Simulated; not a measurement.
Runs of the program on SnSeS. The structure is trigonal, space group P3m1 (No. 156). Conventional cell: a = 3.760 Å, b = 3.760 Å, c = 6.364 Å, α = 90.00°, β = 90.00°, γ = 120.00°. Around Sn (site symmetry 3m) lie 3 S at 2.61 Å and 3 Se at 2.69 Å. Se (site symmetry 3m) is surrounded by 3 Sn at 2.69 Å. Around S (site symmetry 3m) lie 3 Sn at 2.61 Å. The cell comes from a database or a generator and needn't be the stable form of this composition.

| level | gap on the mesh (eV) | pressure (GPa) | relaxed volume (Å³/atom) |
| --- | --- | --- | --- |
| PBE+D4 | 0.93 | 0.0 | 24.01 |
| PBE+D3(BJ) | 0.93 | 0.0 | (a) |
| PBE+D3(BJ)-ATM | (b) | 0.0 | 24.27 |
| PBE | 0.92 | 0.0 | 28.63 |

Alike in all rows: task relaxation of cell and atoms; potentials or basis built-in PAW; no spin polarisation; cell relaxed; k mesh 8 × 8 × 4; cutoff (eV) 420; smearing fermi-dirac 0.05 eV.

Q: Estimate the missing entries.

A: (a) 24.05; (b) 0.97.

Caveats: the plane-wave basis is chosen anew once the cell has moved, so the energies of steps on either side of that aren't comparable; spin-orbit coupling is left out, which moves the levels of the heavy elements; this functional lacks dispersion, which binds the layers, so the pressure and a relaxed spacing across them are unreliable (some runs).

A k mesh can miss the band edges, and the runs leave out spin-orbit coupling on Se, Sn.

Time and hardware: 4 timed runs behind this (inputs of 3 atoms) took 8.8 to 9.6 s of wall time each, on 2 threads of AMD EPYC 9R45 (Zen 5). For example: PBE+D3(BJ) cell relaxation, 9.5 s; PBE+D4 cell relaxation, 9.5 s; PBE cell relaxation, 9.6 s. The times give a sense of scale, and aren't a controlled comparison. The hosts were shared, so the times are rough. The program was a development build.
